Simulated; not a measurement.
The system is YN.

```
Y N
1.0
     0.00000    2.43850    2.43850
     2.43850    0.00000    2.43850
     2.43850    2.43850    0.00000
Y N
1 1
Direct
  0.00000 0.00000 0.00000
  0.50000 0.50000 0.50000
```

```yaml
Program: an electronic-structure code
Task: single point
Functional: PBE
Potentials_or_basis: built-in PAW
Cutoff: "420 eV (not typed: the program's choice for these potentials)"
k_mesh: 9 × 9 × 9
Occupations: fermi-dirac, width 0.05 eV
Spin: no spin polarisation
```

On this cell: pressure 3.0 GPa; largest force zero by symmetry; band gap on the k mesh 0.24 eV, indirect (least direct gap 0.64 eV).

The same run follows on a disturbed copy (atoms moved at random, drawn with an rms of 0.05 Å):

```
CELL_PARAMETERS angstrom
0.00000 2.43850 2.43850
2.43850 0.00000 2.43850
2.43850 2.43850 0.00000
ATOMIC_POSITIONS crystal
Y 0.01193 0.98222 0.01773
N 0.49027 0.50510 0.50827
```

What changes?

The energy moves by +2.8 meV/atom; pressure 3.2 GPa; largest force 0.163 eV/Å; band gap on the k mesh 0.34 eV, indirect (least direct gap 0.70 eV).

Forces on the atoms (eV/Å):
```
Y    0.053 -0.154  0.005
N   -0.053  0.154 -0.005
```

Stress tensor (GPa, compression positive):
```
2.91 0.08 0.00
0.08 3.92 0.01
0.00 0.01 2.67
```

Caveats: odd divisions of the mesh miss points on the zone boundary, where band edges often lie, so the gap on the mesh can be too wide.

A k mesh can miss the band edges.

Run times: of two timed runs behind this (PBE single point; inputs of 2 atoms), the shorter needed 1.8 s of wall time and the longer 13 s, on one thread of Intel Xeon at 2.3 GHz. Launch command: `dft run input.yaml --threads 1 --pin off --max-ram 3584MiB --backend cpu --events-out ev --progress --plain --runs-dir out`. The hosts were shared with other jobs. The program was a development build.
